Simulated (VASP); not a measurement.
Runs of VASP 6.6.1 on Ti3AlN. It takes space group Pm-3m (No. 221, cubic). Conventional cell: a = 4.117 Å, b = 4.117 Å, c = 4.117 Å, α = 90.00°, β = 90.00°, γ = 90.00°. Ti (site symmetry 4/mmm) is surrounded by 2 N at 2.06 Å. Al (site symmetry m-3m) is surrounded by 12 Ti at 2.91 Å. N (site symmetry m-3m) is surrounded by 6 Ti at 2.06 Å. The cell comes from a database or a generator and needn't be the stable form of this composition.

```tsv
task	level	potentials or basis	U	cell	smearing	k mesh for the DOS	occupations for the DOS	LDAUTYPE	hund's J	gap on the mesh (eV)	pressure (GPa)
band structure	SCAN+D3+U	VASP PAW PBE potentials, release 64 (Ti_sv, Al, N)	Ti d U = 6.2 eV, J = 1.0 eV	as given	fermi-dirac 0.05 eV	-	-	2	1	-	(a)
single point	RPBE	VASP PAW PBE potentials, release 64 (Ti_sv, Al, N)	-	as given	gaussian 0.1 eV	-	-	-	-	none	4.7
single point	LDA	VASP PAW LDA potentials, release 64 (Ti_sv, Al, N)	-	as given	gaussian 0.01 eV	-	-	-	-	none	-7.8
single point	LMBJ	VASP PAW PBE potentials, release 64 (Ti_sv, Al, N)	-	as given	tetrahedron	-	-	-	-	none	-
```

Alike in all rows: no spin polarisation; k mesh 7 × 7 × 7; cutoff (eV) 520.

Question: Estimate the missing entries.

Answer: (a) 8.8.

Caveats: the PAW data sets were made with another functional, which shifts forces and pressure a little (some runs); U without spin polarisation on a metal has little footing (some runs); pairwise dispersion overbinds metals, which lowers pressure and volume (some runs); tetrahedron occupations give inexact forces and stress in metals (some runs).

A gap of «none» marks a metal or a gap under the smearing width.

Wall time of the runs with 5 atoms in the input: LDA single point, 61 s; RPBE single point, 75 s; LMBJ single point, 3.4 min; SCAN+D3+U band structure, 7.9 min. They ran on one MPI rank of Intel Xeon Platinum 8375C (Ice Lake). Launch command of the longest: `mpirun -np 1 vasp_std > vasp.out`. The times give a sense of scale, and aren't a controlled comparison. The hosts were shared with other jobs.
